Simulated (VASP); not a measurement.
## CoO2: equation of state with PBE

Crystal: CoO2.

```xyz
3
Lattice="2.7372 0.0000 0.0000 1.3684 2.4663 0.0000 1.3261 0.7614 4.9215" Properties=species:S:1:pos:R:3 pbc="T T T"
Co    0.0000    0.0000    0.0000
O     2.7370    1.6354    0.9379
O     2.6946    1.5922    3.9835
```

The cell comes from a database or a generator and needn't be the stable form of this composition.

```
Program                : VASP 6.6.1
Task                   : equation of state
Functional             : PBE
Potentials or basis    : VASP PAW PBE potentials, release 64 (Co, O)
Cutoff                 : 520 eV
k mesh                 : 11 × 11 × 6
Occupations            : fermi-dirac, width 0.05 eV
Spin                   : collinear spin, ferromagnetic start
Starting moments       : [2.0, 0.0, 0.0] μB
Further INCAR settings : ALGO = Normal; EDIFF = 1e-07; NBANDS = 22
```

```
Equilibrium volume                        : 11.30 Å³/atom
Bulk modulus at fixed shape and positions : 181 GPa
Pressure derivative of the bulk modulus   : 4.4
```

Energy against volume, from the lowest point:
| volume (Å³/atom) | energy (meV/atom) |
| --- | --- |
| 10.410 | 46.28 |
| 10.631 | 25.19 |
| 10.853 | 10.90 |
| 11.074 | 2.71 |
| 11.296 | 0.00 |
| 11.517 | 2.22 |
| 11.739 | 8.87 |

All runs of the series together: 45 min on 1 thread of Intel(R) Xeon(R) Platinum 8559C (Emerald Rapids), with other jobs on the host.

Caveat: the cell was scaled at fixed shape and fractional positions, which overstates the stiffness of a crystal with free parameters, most of all of layers and chains.
